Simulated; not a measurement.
An input for V2O5

```yaml
crystal:
  lattice:
    - [3.55174981, 0.0, 0.0]
    - [0.0, 11.60441711, 0.0]
    - [0.0, 0.0, 4.26335779]
  atoms:
    - { symbol: V, position: [0.0, 0.14829965, 0.88858704] }
    - { symbol: V, position: [0.5, 0.35170035, 0.11141296] }
    - { symbol: V, position: [0.5, 0.64829965, 0.11141296] }
    - { symbol: V, position: [0.0, 0.85170035, 0.88858704] }
    - { symbol: O, position: [0.0, 0.0, 0.99364297] }
    - { symbol: O, position: [0.0, 0.146684, 0.51399772] }
    - { symbol: O, position: [0.5, 0.18189999, 0.99415756] }
    - { symbol: O, position: [0.0, 0.31810001, 0.00584244] }
    - { symbol: O, position: [0.5, 0.353316, 0.48600228] }
    - { symbol: O, position: [0.5, 0.5, 0.00635703] }
    - { symbol: O, position: [0.5, 0.646684, 0.48600228] }
    - { symbol: O, position: [0.0, 0.68189999, 0.00584244] }
    - { symbol: O, position: [0.5, 0.81810001, 0.99415756] }
    - { symbol: O, position: [0.0, 0.853316, 0.51399772] }
kpoints:
  mp_grid: { grid: [6, 2, 5] }
scf:
  occupations: { method: fermi_dirac, width: 0.02 }
hamiltonian:
  xc: pbe
  pseudopotentials: { kind: nc }
output:
  forces: true
  stress: true
  populations: true
  efg:
    quadrupole_moments_barn: { V: -0.052, O: -0.02558 }
    contact_densities: true
```

```sh
dft run input.yaml --threads 1 --pin off --max-ram 2560MiB --backend cpu --events-out ev --progress --plain --runs-dir out
```

Problem. Does this calculation finish, and if not, why?

Solution. The program refused the input. The program says:

```
Error: output.efg without hamiltonian.pseudopotentials.kind: paw|paw_fr|all_electron or hamiltonian.pseudopotentials.kind: all_electron — the all-electron EFG reconstruction needs the PAW one-centre densities; drop the efg request, or set kind: paw (paw_fr under spin-orbit coupling) (under a functional that reads the kinetic-energy density, kind: paw is refused in some combinations and carries risks of its own in the rest: see hamiltonian.xc for the refusals and hamiltonian.pseudopotentials.kind for the risks, both in the input reference; kind: paw is refused beside gw.static_remainder)
```

Against a sound input the change was `hamiltonian.pseudopotentials`: {kind: paw} → {kind: nc}.

With the sound settings the run converges and gives V_zz (10²¹ V/m²) V 0.76 (η 0.68), O5 -6.07 (η 0.01), O6 -1.00 (η 0.70), O7 -5.20 (η 0.71); a site carries the number of its first atom in the input. The largest force is 0.5 eV/Å, so the atoms aren't at the calculated equilibrium and relaxing them would move these values.
